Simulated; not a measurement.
Input file:

```yaml
crystal:
  lattice:
    - [0.0, 3.18266425, 3.18266425]
    - [3.18266425, 0.0, 3.18266425]
    - [3.18266425, 3.18266425, 0.0]
  atoms:
    - { symbol: Ga, position: [0.2641390975, 0.2358609025, 0.2641390975] }
    - { symbol: Bi, position: [0.0, 0.0, 0.0] }
basis:
  ecutwfc: 420
kpoints:
  mp_grid: { grid: [10, 10, 10] }
hamiltonian:
  xc: pbesol
scf:
  occupations: { method: gaussian, width: 0.1 }
output:
  forces: true
  stress: true
  eigenvalues: true
```

It can be run as
```bash
dft run input.yaml --threads 1 --pin off --backend cpu --events-out ev --progress --plain --runs-dir out  # memory cap (--max-ram) not shown
```

These are results of an electronic-structure code, DFT PBEsol, scalar-relativistic, plane waves, PAW, not measurements.

From the run's log, abridged (iterations and final results):

```
SCF iter   1: F=—  HF=-15985.075828 eV  |F-HF|=—  |Δ(HF+E_count)|=         —  Δρ=2.38e-3  dr2=6.29e-3  ethr=1.77e-3  ⟨swp⟩=5.7  Hψ=15213  notcnv=0
SCF iter   2: F=—  HF=-15985.074625 eV  |F-HF|=—  |Δ(HF+E_count)|=   1.20e-3  Δρ=1.44e-3  dr2=3.26e-3  ethr=2.24e-5  ⟨swp⟩=2.1  Hψ=5705  notcnv=0
SCF iter   3: F=—  HF=-15985.074692 eV  |F-HF|=—  |Δ(HF+E_count)|=   6.66e-5  Δρ=8.75e-4  dr2=9.80e-4  ethr=1.17e-5  ⟨swp⟩=2.4  Hψ=5290  notcnv=0
SCF iter   4: F=—  HF=-15985.074571 eV  |F-HF|=—  |Δ(HF+E_count)|=   1.21e-4  Δρ=4.02e-4  dr2=1.47e-4  ethr=3.50e-6  ⟨swp⟩=2.0  Hψ=4618  notcnv=0
SCF iter   5: F=—  HF=-15985.074682 eV  |F-HF|=—  |Δ(HF+E_count)|=   1.11e-4  Δρ=1.16e-4  dr2=7.79e-6  ethr=5.23e-7  ⟨swp⟩=2.0  Hψ=4618  notcnv=0
SCF iter   6: F=—  HF=-15985.074685 eV  |F-HF|=—  |Δ(HF+E_count)|=   2.99e-6  Δρ=4.72e-5  dr2=1.47e-6  ethr=2.78e-8  ⟨swp⟩=2.0  Hψ=5474  notcnv=0
SCF iter   7: F=-15985.074688 eV  HF=-15985.074687 eV  |F-HF|=2.78e-7  |Δ(HF+E_count)|=   2.07e-6  Δρ=1.04e-5  dr2=9.43e-8  ethr=3.57e-10  ⟨swp⟩=5.0  Hψ=16102  notcnv=0
SCF 1 converged in 7 iterations: F = -15985.074688 eV  dr2 = 9.43e-8
SCF converged after 7 iterations
Free energy (F): -15985.074688 eV
Harris-Foulkes:  -15985.074687 eV  (|F-HF|=2.78e-7)
Internal energy: -15985.073641 eV  (E = F + TS)
E sigma→0 (E₀):  -15985.074164 eV
Entropy (-TS):   -0.001047 eV (-0.523 meV/atom)
Fermi energy:    7.303799 eV
--- Per-component energies (eV) ---
  E_band       = -210.809157
  E_kinetic    = 418.364307
  E_local      = -3917.889448  (includes V_loc(G=0)·N_el)
  E_nonlocal   = 985.037810
  E_hartree    = 1600.275307
  E_xc         = -217.645954
  E_vxc        = -200.813283  (∫ρ·V_xc dr)
  E_paw        = -12457.888380  (= ΣΔE_a)
  E_vpaw       = -696.061114  (= ΣTr[D̂ρ^β])
  E_aug_tail   = -0.000587  (compensation charges beyond the density's cutoff)
  E_ewald      = -2396.279426
  E_core_change = 0.952730  (= ΣΔE_core)
  E_smearing   = -0.001047  (= −TS)
--- Forces (eV/Å), atoms counted from 1 ---
  atom   1  Ga     0.00000000    -0.51908716     0.00000000
  atom   2  Bi     0.00000000     0.51907126     0.00000000
--- Stress (GPa, compression-positive) ---
       -0.421242       0.000000      -1.375023
        0.000000      -0.593451       0.000000
       -1.375023       0.000000      -0.421242
  P = ⅓ Tr σ = -0.4786 GPa (-4.786 kbar)
--- Band table (eV; the first three rows and the last of 171) ---
  k-point 0: bands = ["-15.2124", "-15.2041", "-15.1879", "-15.1639", "-15.1615", "-7.6666", "-7.6647", "-7.6586", "-7.6253", "-7.6247", "-4.8236", "5.5436", "7.2068", "7.4726", "7.6940", "9.9289", "10.1120", "10.3427"]
  k-point 1: bands = ["-15.2122", "-15.2034", "-15.1873", "-15.1637", "-15.1615", "-7.6709", "-7.6628", "-7.6577", "-7.6256", "-7.6249", "-4.7392", "4.7588", "7.1955", "7.5085", "7.6560", "10.1618", "10.2877", "10.5144"]
  k-point 2: bands = ["-15.2119", "-15.2014", "-15.1857", "-15.1632", "-15.1616", "-7.6805", "-7.6595", "-7.6554", "-7.6262", "-7.6255", "-4.4988", "3.4502", "6.8565", "7.1414", "7.6684", "10.5969", "10.8936", "11.2305"]
  k-point 170: bands = ["-15.2125", "-15.1980", "-15.1736", "-15.1662", "-15.1556", "-7.7209", "-7.6454", "-7.6382", "-7.6353", "-7.6270", "-3.2131", "0.8101", "4.9225", "5.0933", "8.1191", "8.5409", "15.2908", "15.6461"]
```

Self-consistency was reached.

Spin–orbit coupling is left out, which can shift energies with elements as heavy as these.

The PBEsol single point behind this (2 atoms in its input) took 20 s (wall time) on one thread (processor not recorded). The program was a development build.
